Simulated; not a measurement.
# CuTe: convergence and cost

Aim, for CuTe: see how the k-point mesh on the displaced cell moves the results.

Computed with an electronic-structure code (DFT PBEsol, scalar-relativistic, plane waves, PAW, unless a step's input says otherwise).

1 further run of the same task is left out (it didn't finish).

### Step 1. The structure to begin with

The structure is orthorhombic, space group Pmmn (No. 59). Conventional cell: a = 3.100 Å, b = 4.020 Å, c = 6.860 Å, α = 90.00°, β = 90.00°, γ = 90.00°. Cu (site symmetry mm2) has 4 Te at 2.54 to 2.73 Å and 4 Cu at 2.63 Å as nearest neighbours. Around Te (site symmetry mm2) lie 4 Cu at 2.54 to 2.73 Å.

As a file:

```xyz
4
Lattice="3.1000 0.0000 0.0000 0.0000 4.0200 0.0000 0.0000 0.0000 6.8600" Properties=species:S:1:pos:R:3 pbc="T T T"
Cu    0.0000    2.0100    3.0801
Cu    1.5500    0.0000    3.7799
Te    0.0000    0.0000    1.5298
Te    1.5500    2.0100    5.3302
```

Source of the structure: the Crystallography Open Database. It is taken as it stands there.

### Step 2. The base input

Contents of input.yaml:

```yaml
crystal:
  lattice:
    - [3.1, 0.0, 0.0]
    - [0.0, 4.02, 0.0]
    - [0.0, 0.0, 6.86]
  atoms:
    - { symbol: Cu, position: [0.0, 0.5, 0.449] }
    - { symbol: Cu, position: [0.5, 0.0, 0.551] }
    - { symbol: Te, position: [0.0, 0.0, 0.223] }
    - { symbol: Te, position: [0.5, 0.5, 0.777] }
basis:
  ecutwfc: 420
kpoints:
  mp_grid: { grid: [14, 10, 6] }
hamiltonian:
  xc: pbesol
scf:
  occupations: { method: gaussian, width: 0.1 }
output:
  forces: true
  stress: true
  eigenvalues: true
  populations: true
```

It was run beforehand and gave: -6745.1821 eV/atom at zero smearing, pressure 1.48 GPa, largest force 0.280 eV/Å, no gap on the mesh, in 7 SCF cycles and 15 s.

The runs on the displaced cell use a copy made earlier, with the atoms moved and the axes strained (about 1 %) at random, so that forces and shear stress do not vanish.

### Step 3. K-point mesh on the displaced cell: 1×1×1

Contents of input.yaml:

```yaml
crystal:
  lattice:
    - [3.0890853452, 0.0050165316, 0.0146713207]
    - [0.0065053088, 4.111853557, 0.0077250429]
    - [0.0324662128, 0.013182536, 6.8776695512]
  atoms:
    - { symbol: Cu, position: [0.0125930287, 0.5065924305, 0.4585079161] }
    - { symbol: Cu, position: [0.5102896139, 0.0219409353, 0.5565297375] }
    - { symbol: Te, position: [-0.0162818969, 0.0128586217, 0.217667748] }
    - { symbol: Te, position: [0.5152290693, 0.4678687036, 0.7856909718] }
basis:
  ecutwfc: 420
kpoints:
  mp_grid: { grid: [1, 1, 1] }
hamiltonian:
  xc: pbesol
scf:
  occupations: { method: gaussian, width: 0.1 }
output:
  forces: true
  stress: true
  eigenvalues: true
```

Log, shortened:

```text
Warning: RAYON_NUM_THREADS=2 ignored (pool sized by the plan → 2); use --threads N
[...]
Pseudopotentials: kind: paw
Pseudopotential: Cu, paw, valence charge 19, recommended cutoff 420 eV (normal), Cu.paw
Pseudopotential: Te, paw, valence charge 16, recommended cutoff 420 eV (normal), Te.paw
Functional definition: PBEsol
[...]
Crystal: 4 atoms, lattice volume = 87.357 Å³
Basis set: ecut = 420 eV, 1729 PW (Γ), exchange–correlation on 48×60×96 points (8 copies of the dense FFT grid, shifted against one another)
Bands: 42, of which v1, the nominal top of the filled ones, is band 35 counted from 1 (34 counted from 0)
Symmetry: 1 space group operations
Space group: P1 (ITA 1), of the structure as read, at distance tolerance 4.4e-5 Å
k-points: 1
[...]
SCF iter   1: F=—  HF=-26973.992432 eV  |F-HF|=—  |Δ(HF+E_count)|=         —  Δρ=3.09e-2  dr2=1.23e0  ethr=1.77e-3  ⟨swp⟩=7.0  Hψ=168  notcnv=0
[...]
SCF iter  14: F=-26973.518692 eV  HF=-26973.518692 eV  |F-HF|=1.49e-8  |Δ(HF+E_count)|=   1.63e-8  Δρ=4.39e-6  dr2=1.15e-8  ethr=1.43e-10  ⟨swp⟩=4.0  Hψ=128  notcnv=0
[...]
SCF converged after 14 iterations
Free energy (F): -26973.518692 eV
[...]
E sigma→0 (E₀):  -26973.516568 eV
Entropy (-TS):   -0.004249 eV (-1.062 meV/atom)
Fermi energy:    12.851358 eV
[...]
--- Forces (eV/Å), atoms counted from 1 ---
  atom   1  Cu     0.15422776     0.34726229     0.33716908
  atom   2  Cu    -0.14559094    -1.36152290    -0.67171059
  atom   3  Te     0.02508979     0.72374130    -3.56770853
  atom   4  Te    -0.03372699     0.29051459     3.90224050
[...]
--- Stress (GPa, compression-positive) ---
      -97.662171      -0.222418      -0.724362
       -0.222418      67.230426      -5.273877
       -0.724363      -5.273876      50.516363
  P = ⅓ Tr σ = 6.6949 GPa (66.949 kbar)
--- Band table (eV) ---
[...]
```

It took 0.58 s on 2 threads of an x86-64 CPU, shared host; peak memory 0.36 GiB.

This run gives -6743.3791 eV/atom at zero smearing, pressure 6.69 GPa, largest force 3.913 eV/Å and a gap of 0.36 eV on the mesh.

### Step 4. K-point mesh on the displaced cell: 2×2×1

Changes to input.yaml since step 3:

```diff
@@ -13,3 +13,3 @@
 kpoints:
-  mp_grid: { grid: [1, 1, 1] }
+  mp_grid: { grid: [2, 2, 1] }
 hamiltonian:
```

Log, shortened:

```text
Warning: RAYON_NUM_THREADS=2 ignored (pool sized by the plan → 2); use --threads N
[...]
[... 4 set-up lines as earlier in the session ...]
[...]
Crystal: 4 atoms, lattice volume = 87.357 Å³
Basis set: ecut = 420 eV, 1729 PW (Γ), exchange–correlation on 48×60×96 points (8 copies of the dense FFT grid, shifted against one another)
Bands: 42, of which v1, the nominal top of the filled ones, is band 35 counted from 1 (34 counted from 0)
[... 2 set-up lines as earlier in the session ...]
k-points: 4
[...]
SCF iter   1: F=—  HF=-26980.866254 eV  |F-HF|=—  |Δ(HF+E_count)|=         —  Δρ=1.14e-2  dr2=1.27e-1  ethr=1.77e-3  ⟨swp⟩=6.8  Hψ=673  notcnv=0  defer=1
[...]
SCF iter   9: F=-26980.810422 eV  HF=-26980.810422 eV  |F-HF|=3.92e-8  |Δ(HF+E_count)|=   1.93e-7  Δρ=8.09e-6  dr2=7.31e-8  ethr=1.43e-10  ⟨swp⟩=6.0  Hψ=695  notcnv=0
[...]
SCF converged after 9 iterations
Free energy (F): -26980.810422 eV
[...]
E sigma→0 (E₀):  -26980.810422 eV
Entropy (-TS):   -0.000000 eV (-0.000 meV/atom)
Fermi energy:    12.384174 eV
[...]
--- Forces (eV/Å), atoms counted from 1 ---
  atom   1  Cu    -0.06838277     0.37141114     0.23733870
  atom   2  Cu     0.00161842    -0.88226358    -0.95637456
  atom   3  Te     0.19300214    -0.18229739     0.29098660
  atom   4  Te    -0.12623484     0.69314413     0.42808223
[...]
--- Stress (GPa, compression-positive) ---
       -7.197617       0.051104      -1.199922
        0.051103       4.598898       2.575604
       -1.199921       2.575602      -3.120554
  P = ⅓ Tr σ = -1.9064 GPa (-19.064 kbar)
--- Band table (eV) ---
[...]
```

Run time: 0.64 s. Hardware: 2 threads of an x86-64 CPU, shared host; peak memory 0.4 GiB.

Read-out: -6745.2026 eV/atom at zero smearing, pressure -1.91 GPa, largest force 1.301 eV/Å and no gap on the mesh.

### Step 5. K-point mesh on the displaced cell: 4×2×2

Changes to input.yaml since step 4:

```diff
@@ -13,3 +13,3 @@
 kpoints:
-  mp_grid: { grid: [2, 2, 1] }
+  mp_grid: { grid: [4, 2, 2] }
 hamiltonian:
```

Log:

```text
Warning: RAYON_NUM_THREADS=2 ignored (pool sized by the plan → 2); use --threads N
Engine: dft, x86_64-unknown-linux-gnu
[... 4 set-up lines as earlier in the session ...]
  exchange = pbesol_x
  correlation = pbesol_c
Crystal: 4 atoms, lattice volume = 87.357 Å³
Basis set: ecut = 420 eV, 1729 PW (Γ), exchange–correlation on 48×60×96 points (8 copies of the dense FFT grid, shifted against one another)
Bands: 42, of which v1, the nominal top of the filled ones, is band 35 counted from 1 (34 counted from 0)
[... 2 set-up lines as earlier in the session ...]
k-points: 12 of 16 (time reversal used)
Non-local potential: Cu, projectors of the file, l = 0: 3, l = 1: 2, l = 2: 3, l = 3: 1
Non-local potential: Te, projectors of the file, l = 0: 2, l = 1: 2, l = 2: 2, l = 3: 2
PAW form: soft (Blöchl's): semilocal exchange-correlation on the pseudo side does not see the compensation charge
PAW frozen core: Cu, regenerated for the run's functional, and the local potential with it (the file was generated under x = pbe(κ = 0.804, μ = 0.2195149727645171), c = pbe(β = 0.06672455060314922))
PAW frozen core: Te, regenerated for the run's functional, and the local potential with it (the file was generated under x = pbe(κ = 0.804, μ = 0.2195149727645171), c = pbe(β = 0.06672455060314922))
PAW one-centre angular grid: Cu, 590 points (default); XC on 64 Gauss nodes
PAW one-centre angular grid: Te, 590 points (default); XC on 64 Gauss nodes
Initial density: superposition of atomic densities (neutral atoms: chi_scale 0, normalization atom), corrected by the library's trained network
Initial wavefunctions: pseudopotential atomic-orbital guess
Functional: x = pbesol(κ = 0.804, μ = 0.12345679012345678), c = pbesol(β = 0.046)
SCF iter   1: F=—  HF=-26980.408892 eV  |F-HF|=—  |Δ(HF+E_count)|=         —  Δρ=2.22e-2  dr2=4.19e-1  ethr=1.77e-3  ⟨swp⟩=7.0  Hψ=2037  notcnv=0  defer=3
preconditioner: auto → LDOS  [insulator: Δε(μ)=0.304 eV  Ē_g=8.513 eV  σ=0.100 eV  W_gap=0.53  n_scr=24 (ndim 8)  ℏωp=23.2 eV  f_vac=0.058  D(μ)=1.63/eV (n_scr^D=10)  ε∞_Penn≈8.4  β→1.0]
SCF iter   2: F=—  HF=-26980.366584 eV  |F-HF|=—  |Δ(HF+E_count)|=   4.23e-2  Δρ=2.02e-2  dr2=2.14e-1  ethr=5.98e-4  ⟨swp⟩=2.2  Hψ=859  notcnv=0  defer=28
SCF iter   3: F=—  HF=-26980.327329 eV  |F-HF|=—  |Δ(HF+E_count)|=   3.93e-2  Δρ=1.53e-2  dr2=1.17e-1  ethr=3.06e-4  ⟨swp⟩=2.0  Hψ=974  notcnv=0  defer=16
automatic band count: iteration 3 solves 41 bands in place of 42: the levels show a gap, and the empty bands left out lie too high to hold charge; the band table lists the bands solved (type scf.n_extra_bands for more)
SCF iter   4: F=—  HF=-26980.306025 eV  |F-HF|=—  |Δ(HF+E_count)|=   2.13e-2  Δρ=7.25e-3  dr2=2.70e-2  ethr=1.67e-4  ⟨swp⟩=1.8  Hψ=647  notcnv=0  defer=16
SCF iter   5: F=—  HF=-26980.300106 eV  |F-HF|=—  |Δ(HF+E_count)|=   5.92e-3  Δρ=1.79e-3  dr2=1.74e-3  ethr=3.85e-5  ⟨swp⟩=2.0  Hψ=607  notcnv=0  defer=6
automatic band count: iteration 5 solves 40 bands in place of 41: the levels show a gap, and the empty bands left out lie too high to hold charge; the band table lists the bands solved (type scf.n_extra_bands for more)
SCF iter   6: F=—  HF=-26980.299773 eV  |F-HF|=—  |Δ(HF+E_count)|=   3.33e-4  Δρ=2.23e-4  dr2=3.05e-5  ethr=2.49e-6  ⟨swp⟩=2.0  Hψ=626  notcnv=0  defer=6
SCF iter   7: F=—  HF=-26980.299774 eV  |F-HF|=—  |Δ(HF+E_count)|=   1.18e-6  Δρ=3.85e-5  dr2=9.19e-7  ethr=4.36e-8  ⟨swp⟩=2.0  Hψ=643  notcnv=0  defer=6
SCF iter   8: F=—  HF=-26980.299775 eV  |F-HF|=—  |Δ(HF+E_count)|=   4.30e-7  Δρ=1.47e-5  dr2=1.41e-7  ethr=1.31e-9  ⟨swp⟩=2.0  Hψ=676  notcnv=0  defer=6
SCF iter   9: F=-26980.299775 eV  HF=-26980.299775 eV  |F-HF|=1.22e-8  |Δ(HF+E_count)|=   3.39e-8  Δρ=4.52e-6  dr2=1.90e-8  ethr=1.43e-10  ⟨swp⟩=6.5  Hψ=1787  notcnv=0
SCF 1 converged in 9 iterations: F = -26980.299775 eV  dr2 = 1.90e-8
SCF converged after 9 iterations
Free energy (F): -26980.299775 eV
Harris-Foulkes:  -26980.299775 eV  (|F-HF|=1.22e-8)
Internal energy: -26980.289154 eV  (E = F + TS)
E sigma→0 (E₀):  -26980.294465 eV
Entropy (-TS):   -0.010621 eV (-2.655 meV/atom)
Fermi energy:    11.185648 eV
--- Per-component energies (eV) ---
  E_band       = -1367.960921
  E_kinetic    = 963.744241
  E_local      = -14888.784788  (includes V_loc(G=0)·N_el)
  E_nonlocal   = 177.162729
  E_hartree    = 7246.536748
  E_xc         = -424.323798
  E_vxc        = -438.455363  (∫ρ·V_xc dr)
  E_paw        = -12430.471872  (= ΣΔE_a)
  E_vpaw       = -1674.702900  (= ΣTr[D̂ρ^β])
  E_aug_tail   = 0.000133  (compensation charges beyond the density's cutoff)
  E_ewald      = -7625.314583
  E_core_change = 1.162035  (= ΣΔE_core)
  E_smearing   = -0.010621  (= −TS)
  E_closure    = 0.000000  (closes the sum)
  Σ components = -26980.299775   (vs F -26980.299775, Δ=0.00e0)
--- Forces (eV/Å), atoms counted from 1 ---
  atom   1  Cu    -0.02817244     0.13605747     0.01797666
  atom   2  Cu    -0.00665199    -1.03826462    -0.72830469
  atom   3  Te     0.12083044    -0.08563357     0.50779075
  atom   4  Te    -0.08600878     0.98783271     0.20250972
  max |Σ_I F_I| component: 2.76e-5 eV/Å
--- Stress (GPa, compression-positive) ---
        6.885308      -0.008621      -0.716204
       -0.008621      -4.009122       2.857692
       -0.716204       2.857692      -1.764799
  P = ⅓ Tr σ = 0.3705 GPa (3.705 kbar)
--- Band table (eV; the first three rows and the last of 12) ---
  k-point 0: bands = ["-101.0590", "-101.0103", "-58.7236", "-58.6446", "-58.6220", "-58.6017", "-58.4310", "-58.3947", "-25.5585", "-25.5234", "-25.5098", "-25.5091", "-25.4919", "-25.4705", "-25.4597", "-25.4495", "-25.4408", "-25.4140", "-1.8521", "-0.7314", "4.5726", "7.0532", "7.0968", "7.8882", "7.9698", "8.1723", "8.2478", "8.4486", "8.7637", "8.8075", "8.9393", "9.3976", "10.3263", "11.4533", "12.7252", "13.5893", "13.7489", "14.9213", "15.1844", "16.2768"]
  k-point 1: bands = ["-101.0590", "-101.0103", "-58.7236", "-58.6446", "-58.6220", "-58.6016", "-58.4310", "-58.3946", "-25.5584", "-25.5234", "-25.5098", "-25.5091", "-25.4919", "-25.4705", "-25.4597", "-25.4495", "-25.4408", "-25.4140", "-1.4737", "-1.2683", "5.7460", "6.2700", "6.9555", "7.8676", "7.9527", "8.1131", "8.4405", "8.5686", "8.7639", "8.8572", "9.0268", "9.3404", "9.3982", "10.6569", "13.5786", "14.0988", "14.2074", "14.6149", "15.6413", "16.3945"]
  k-point 2: bands = ["-101.0588", "-101.0104", "-58.7206", "-58.6442", "-58.6263", "-58.6009", "-58.4278", "-58.3978", "-25.5573", "-25.5228", "-25.5100", "-25.5087", "-25.4905", "-25.4706", "-25.4595", "-25.4490", "-25.4411", "-25.4140", "-1.0577", "-0.7718", "5.4890", "5.7273", "6.5683", "6.9372", "7.9165", "7.9764", "8.1949", "8.2773", "8.3958", "8.4798", "8.9123", "8.9857", "9.0071", "9.0507", "14.7338", "14.9912", "15.2974", "15.7236", "17.5064", "17.6129"]
  k-point 11: bands = ["-101.0586", "-101.0102", "-58.7206", "-58.6367", "-58.6346", "-58.6013", "-58.4310", "-58.4020", "-25.5358", "-25.5273", "-25.5155", "-25.4959", "-25.4672", "-25.4616", "-25.4548", "-25.4522", "-25.4391", "-25.3884", "1.1534", "1.3637", "5.6775", "5.8719", "7.2808", "7.4043", "7.8185", "7.9231", "8.0433", "8.1364", "8.3609", "8.3885", "9.0506", "9.1055", "9.3873", "9.4819", "9.8841", "9.9323", "14.6022", "14.7954", "15.1722", "15.2758"]
```

It took 1.3 s on 2 threads of an x86-64 CPU, shared host; peak memory 0.4 GiB.

Read-out: -6745.0736 eV/atom at zero smearing, pressure 0.37 GPa, largest force 1.268 eV/Å and no gap on the mesh.

### Step 6. K-point mesh on the displaced cell set to 4×4×2

Changes to input.yaml since step 5:

```diff
@@ -13,3 +13,3 @@
 kpoints:
-  mp_grid: { grid: [4, 2, 2] }
+  mp_grid: { grid: [4, 4, 2] }
 hamiltonian:
```

Log, shortened:

```text
Warning: RAYON_NUM_THREADS=2 ignored (pool sized by the plan → 2); use --threads N
[...]
[... 4 set-up lines as earlier in the session ...]
[...]
Crystal: 4 atoms, lattice volume = 87.357 Å³
Basis set: ecut = 420 eV, 1729 PW (Γ), exchange–correlation on 48×60×96 points (8 copies of the dense FFT grid, shifted against one another)
Bands: 42, of which v1, the nominal top of the filled ones, is band 35 counted from 1 (34 counted from 0)
[... 2 set-up lines as earlier in the session ...]
k-points: 20 of 32 (time reversal used)
[...]
SCF iter   1: F=—  HF=-26980.643753 eV  |F-HF|=—  |Δ(HF+E_count)|=         —  Δρ=2.04e-2  dr2=3.03e-1  ethr=1.77e-3  ⟨swp⟩=6.7  Hψ=3354  notcnv=0  defer=4
[...]
SCF iter   8: F=-26980.578569 eV  HF=-26980.578569 eV  |F-HF|=6.76e-8  |Δ(HF+E_count)|=   1.61e-8  Δρ=9.31e-6  dr2=7.27e-8  ethr=1.43e-10  ⟨swp⟩=5.7  Hψ=3634  notcnv=0
[...]
SCF converged after 8 iterations
Free energy (F): -26980.578569 eV
[...]
E sigma→0 (E₀):  -26980.574526 eV
Entropy (-TS):   -0.008088 eV (-2.022 meV/atom)
Fermi energy:    10.891721 eV
[...]
--- Forces (eV/Å), atoms counted from 1 ---
  atom   1  Cu    -0.02611033     0.17646189    -0.06326587
  atom   2  Cu    -0.02889576    -1.03705273    -0.62263764
  atom   3  Te     0.12683861    -0.11854064     0.73925175
  atom   4  Te    -0.07182847     0.97914647    -0.05327655
[...]
--- Stress (GPa, compression-positive) ---
        7.355910       0.013256      -0.518598
        0.013256      -4.682778       2.935431
       -0.518600       2.935431      -3.993849
  P = ⅓ Tr σ = -0.4402 GPa (-4.402 kbar)
--- Band table (eV; the first three rows and the last of 20) ---
[...]
```

Run time: 1.9 s. Hardware: 2 threads of an x86-64 CPU, shared host; peak memory 0.42 GiB.

Result: -6745.1436 eV/atom at zero smearing, pressure -0.44 GPa, largest force 1.210 eV/Å and no gap on the mesh.

### Step 7. K-point mesh on the displaced cell set to 6×4×4

Changes to input.yaml since step 6:

```diff
@@ -13,3 +13,3 @@
 kpoints:
-  mp_grid: { grid: [4, 4, 2] }
+  mp_grid: { grid: [6, 4, 4] }
 hamiltonian:
```

Log, shortened:

```text
[...]
SCF converged after 8 iterations
Free energy (F): -26980.488986 eV
[...]
E sigma→0 (E₀):  -26980.485585 eV
Entropy (-TS):   -0.006803 eV (-1.701 meV/atom)
Fermi energy:    11.537041 eV
[...]
--- Forces (eV/Å), atoms counted from 1 ---
  atom   1  Cu    -0.05210893     0.22518222    -0.07887571
  atom   2  Cu     0.00099664    -0.97368798    -0.56779002
  atom   3  Te     0.14969206    -0.16401447     0.54469334
  atom   4  Te    -0.09858009     0.91251308     0.10196694
[...]
--- Stress (GPa, compression-positive) ---
        0.799906      -0.028564      -0.793729
       -0.028564      -2.920030       2.563135
       -0.793729       2.563135      -1.576820
  P = ⅓ Tr σ = -1.2323 GPa (-12.323 kbar)
--- Band table (eV; the first three rows and the last of 52) ---
[...]
```

Wall time 5.2 s (2 threads of an x86-64 CPU, shared host); peak memory 0.48 GiB.

Read-out: -6745.1214 eV/atom at zero smearing, pressure -1.23 GPa, largest force 1.127 eV/Å and no gap on the mesh.

### Step 8. K-point mesh on the displaced cell: 6×6×4

Changes to input.yaml since step 7:

```diff
@@ -13,3 +13,3 @@
 kpoints:
-  mp_grid: { grid: [6, 4, 4] }
+  mp_grid: { grid: [6, 6, 4] }
 hamiltonian:
```

Log, shortened:

```text
Warning: RAYON_NUM_THREADS=2 ignored (pool sized by the plan → 2); use --threads N
[...]
[... 4 set-up lines as earlier in the session ...]
[...]
Crystal: 4 atoms, lattice volume = 87.357 Å³
Basis set: ecut = 420 eV, 1729 PW (Γ), exchange–correlation on 48×60×96 points (8 copies of the dense FFT grid, shifted against one another)
Bands: 42, of which v1, the nominal top of the filled ones, is band 35 counted from 1 (34 counted from 0)
[... 2 set-up lines as earlier in the session ...]
k-points: 76 of 144 (time reversal used)
[...]
SCF iter   1: F=—  HF=-26980.500221 eV  |F-HF|=—  |Δ(HF+E_count)|=         —  Δρ=1.15e-2  dr2=6.99e-2  ethr=1.77e-3  ⟨swp⟩=7.0  Hψ=12941  notcnv=0  defer=26
[...]
SCF iter   7: F=-26980.484589 eV  HF=-26980.484589 eV  |F-HF|=1.03e-7  |Δ(HF+E_count)|=   3.91e-8  Δρ=1.41e-5  dr2=9.64e-8  ethr=1.43e-10  ⟨swp⟩=10.0  Hψ=15551  notcnv=0
[...]
SCF converged after 7 iterations
Free energy (F): -26980.484589 eV
[...]
E sigma→0 (E₀):  -26980.481289 eV
Entropy (-TS):   -0.006599 eV (-1.650 meV/atom)
Fermi energy:    11.495790 eV
[...]
--- Forces (eV/Å), atoms counted from 1 ---
  atom   1  Cu    -0.05104853     0.23184481    -0.09491776
  atom   2  Cu     0.00207760    -0.97681953    -0.54728905
  atom   3  Te     0.14528360    -0.16857282     0.54592672
  atom   4  Te    -0.09632099     0.91350859     0.09628145
[...]
--- Stress (GPa, compression-positive) ---
       -0.160240      -0.027234      -0.770366
       -0.027235      -2.237180       2.545445
       -0.770366       2.545446      -1.449177
  P = ⅓ Tr σ = -1.2822 GPa (-12.822 kbar)
--- Band table (eV; the first three rows and the last of 76) ---
[...]
```

It took 6.7 s on 2 threads of an x86-64 CPU, shared host; peak memory 0.54 GiB.

This run gives -6745.1203 eV/atom at zero smearing, pressure -1.28 GPa, largest force 1.120 eV/Å and no gap on the mesh.

### Step 9. Summary: the k-point mesh on the displaced cell

Energies are per atom, extrapolated to zero smearing, and count from the run at 10×8×4. Pressure is positive in compression.

| mesh | ΔE (meV/atom) | pressure (GPa) | largest change of a force component (eV/Å) | gap on the mesh (eV) | irreducible points | SCF cycles | CPU time |
| --- | --- | --- | --- | --- | --- | --- | --- |
| 1×1×1 | 1760 | 6.69 | 4.089 | 0.362 | 1 | 14 | 0.99 s |
| 2×2×1 | -63.4 | -1.91 | 0.382 | none | 4 | 9 | 1.1 s |
| 4×2×2 | 65.6 | 0.37 | 0.154 | none | 12 | 9 | 2.4 s |
| 4×4×2 | -4.44 | -0.44 | 0.218 | none | 20 | 8 | 3.7 s |
| 6×4×4 | 17.8 | -1.23 | 0.040 | none | 52 | 8 | 10 s |
| 6×6×4 | 18.9 | -1.28 | 0.045 | none | 76 | 7 | 13 s |
| 10×8×4 | 0.00 | -1.16 | 0.000 | none | 164 | 8 | 31 s |

CPU times come from a shared host, so they are rough.

### Step 10. What came out

```
                                                                   quantity                                   value
k-point mesh on the displaced cell: within 10 and 1 meV/atom of 10×8×4 from  none of the others; none of the others
```

**Reading.** The last step in the k-point mesh on the displaced cell still changes the energy by 18.9 meV/atom: the series is not settled to 1 meV/atom. The gaps on the coarsest meshes are artefacts of sampling: the crystal is a metal on the dense ones. The error changes sign along the series, since a k mesh isn't variational, and a metal needs dense meshes to resolve its Fermi surface. Forces come within 0.01 eV/Å only at the reference itself. These runs have no spin-orbit coupling; with Te it would split and shift bands.
